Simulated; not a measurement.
# ¹⁷O NMR of the central transition in K₂CaC₂O₆

Cell: an entry of the Crystallography Open Database (COD), its atoms then relaxed with PBE in this cell.

Space group R-3m:H (No. 166); a = 5.3822, c = 18.1560 Å, γ = 120.00°.

```
site  Wyckoff  site symmetry       x       y       z
   K       6c             3m  0.0000  0.0000  0.2094
  Ca       3a            -3m  0.0000  0.0000  0.0000
   C       6c             3m  0.0000  0.0000  0.5879
   O      18h             .m  0.1390  0.8610  0.5873
```

One atom of each set is listed; the run and its k-mesh use a cell of 11 atoms with edges of 6.80, 6.80, 6.80 Å.

Method: Kohn–Sham DFT, PBE, plane waves and PAW, scalar-relativistic, 420 eV cutoff, Γ-centred 5×5×5 k-points, Fermi–Dirac smearing 0.02 eV.

¹⁷O has I = 5/2 and Q = -25.58 mb (Pyykkö 2018); at 16.4 T its Larmor frequency is ν₀ = 94.7 MHz. Only the quadrupole interaction is simulated: positions count from each site's isotropic chemical shift, and J coupling is left out, as are shift anisotropy and dipolar coupling, which fast spinning averages.

Simulated pattern of one O site (fast magic-angle spinning, Gaussian broadening 0.3 kHz):

```tsv
offset (kHz)	height
-10.78	0
-10.49	0
-10.20	5
-9.90	13
-9.61	15
-9.32	15
-9.02	15
-8.73	16
-8.44	17
-8.14	17
-7.85	18
-7.56	19
-7.26	20
-6.97	21
-6.67	22
-6.38	24
-6.09	27
-5.79	44
-5.50	66
-5.21	87
-4.91	100
-4.62	72
-4.33	57
-4.03	49
-3.74	43
-3.45	39
-3.15	36
-2.86	34
-2.57	32
-2.27	30
-1.98	28
-1.69	27
-1.39	26
-1.10	25
-0.81	24
-0.51	23
-0.22	21
0.08	7
0.37	0
0.66	0
```

**Question.** Which |C_Q| and η does the pattern imply?

**Answer.** The pattern spans 10.2 kHz before broadening and its centre of gravity is at -4.64 kHz, which fixes P_Q; the places of the horns and steps fix η. That gives P_Q = 8.56 MHz, |C_Q| = 7.44 MHz and η = 0.98. The sign of C_Q can't be read from the pattern.

The relaxation (5 steps) took 17 s of wall time (17 s of CPU time) and 0.54 GiB at its peak, on 1 thread of Intel Xeon 6975P-C (Granite Rapids) (x86_64; 48 cores open to the job, memory cap 3.0 GiB, no GPU), a shared host with a load of 0.4 a core.
